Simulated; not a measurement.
The system is InRh.

```
In Rh
1.0
     3.19600    0.00000    0.00000
     0.00000    3.19600    0.00000
     0.00000    0.00000    3.19600
In Rh
1 1
Direct
  0.50000 0.50000 0.50000
  0.00000 0.00000 0.00000
```

* Program: an electronic-structure code
* Task: relaxation of cell and atoms
* Functional: PBEsol
* Dispersion: D4
* Potentials or basis: built-in PAW
* Cutoff: 420 eV (not typed: the program's choice for these potentials)
* k mesh: 8 × 8 × 8
* Occupations: fermi-dirac, width 0.05 eV
* Spin: no spin polarisation

At the start: volume 16.32 Å³/atom.

Q: How do energy, volume and symmetry change on relaxing?

A: It ends after 4 steps and the volume is 15.90 Å³/atom (-2.6 %); space group Pm-3m (No. 221, to 0.05 Å).

Step by step:
| step | energy change (eV) | largest force (eV/Å) | volume (Å³) |
| --- | --- | --- | --- |
| 1 | 0.0000 | 0.0000 | 32.65 |
| 2 | -0.0125 | 0.0000 | 31.87 |
| 3 | -0.0126 | 0.0000 | 31.80 |
| 4 | -0.0121 | 0.0000 | 31.80 |

Final structure:
```
CELL_PARAMETERS angstrom
3.16833 0.00000 0.00000
0.00000 3.16833 0.00000
0.00000 0.00000 3.16833
ATOMIC_POSITIONS crystal
In 0.50000 0.50000 0.50000
Rh 0.00000 0.00000 0.00000
```

Caveat: the plane-wave basis is chosen anew once the cell has moved, so the energies of steps on either side of that aren't comparable; pairwise dispersion overbinds metals, which lowers pressure and volume; the PAW data sets come from PBE, with cores solved anew for the run's functional, which leaves a small shift of forces and pressure.

The PBEsol+D4 cell relaxation behind this (2 atoms in its input) took 4.5 s of wall time on 2 threads of Intel Xeon Platinum 8375C (Ice Lake), with a peak memory of 0.39 GiB. The command was `dft run input.yaml --threads 2 --pin off --max-ram 5632MiB --backend cpu --events-out ev --progress --plain --runs-dir out`. The host was shared with other jobs. The program was a development build.
